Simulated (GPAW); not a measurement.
# Cost and result for the net moment per atom of FePbO3

Space group Pm-3m (No. 221). a = 3.948 Å, b = 3.948 Å, c = 3.948 Å, α = 90.00°, β = 90.00°, γ = 90.00°
```csv
atom,site,symmetry,x,y,z
Pb,1a,m-3m,0.0000,0.0000,0.0000
Fe,1b,m-3m,0.5000,0.5000,0.5000
O,3c,4/mm.m,0.0000,0.5000,0.5000
```

Measurements of this composition are mostly on another form, of space group No. 63.

```tsv
rung	level	program and potentials	cutoff (eV)	k mesh	smearing	task	core time	chip	net moment per atom (μB)	notes
GGA	PBEsol	GPAW, PAW data sets generated for this functional	800	7 × 7 × 7	fermi-dirac 0.05	single point	76 s	Intel Xeon 6975P-C Granite Rapids	0.76	-
LDA	LDA	GPAW, the program's PAW data sets (release 1.2.1) made for this functional	800	6 × 6 × 6	fermi-dirac 0.05	band structure	3.2 min	Intel Xeon 6975P-C Granite Rapids	0.74	-
GGA	PBEsol	GPAW, PAW data sets generated for this functional	800	6 × 6 × 6	fermi-dirac 0.05	band structure	3.2 min	Intel Xeon 6975P-C Granite Rapids	(a)	-
GGA + U (1 eV)	PBEsol+U (Fe d U = 1 eV)	GPAW, PAW data sets generated for this functional	800	6 × 6 × 6	fermi-dirac 0.05	band structure	7.5 min	Arm Neoverse V1	0.81	-
GGA + U (4 eV)	PBEsol+U (Fe d U = 4 eV)	GPAW, PAW data sets generated for this functional	800	6 × 6 × 6	fermi-dirac 0.05	band structure	7.6 min	Arm Neoverse V1	0.85	-
GGA + U (3 eV)	PBEsol+U (Fe d U = 3 eV)	GPAW, PAW data sets generated for this functional	800	6 × 6 × 6	fermi-dirac 0.05	band structure	7.6 min	Arm Neoverse V1	0.83	-
GGA + U (6 eV)	PBEsol+U (Fe d U = 6 eV)	GPAW, PAW data sets generated for this functional	800	6 × 6 × 6	fermi-dirac 0.05	band structure	7.6 min	Arm Neoverse V1	0.88	-
GGA + U (2 eV)	PBEsol+U (Fe d U = 2 eV)	GPAW, PAW data sets generated for this functional	800	6 × 6 × 6	fermi-dirac 0.05	band structure	7.8 min	Arm Neoverse V1	0.81	-
meta-GGA	r2SCAN	GPAW, GPAW PAW data sets (gpaw-data 1.2.1)	800	6 × 6 × 6	fermi-dirac 0.05	band structure	16 min	Arm Neoverse V1	0.81	potentials made for PBE
```

Times are single runs on shared hosts and different chips, so they are rough; meshes, cutoffs and the tasks' sizes weigh on the time. All rows: collinear spin, ferromagnetic start. Smearing widths are in eV. For a metal such meshes aren't converged. Meshes differ between rows, which moves values too. Meshes are those of the run's cell of 5 atoms unless a note names another. A magnetic state is the one that its parallel start led to; the crystal's real order can differ. Runs on faulty files, with rough fits or with known faults for this quantity aren't shown. PBE isn't shown for this crystal. No row holds spin-orbit coupling.

Q: Estimate the value left out from the other rows.

A: (a) 0.77 μB.
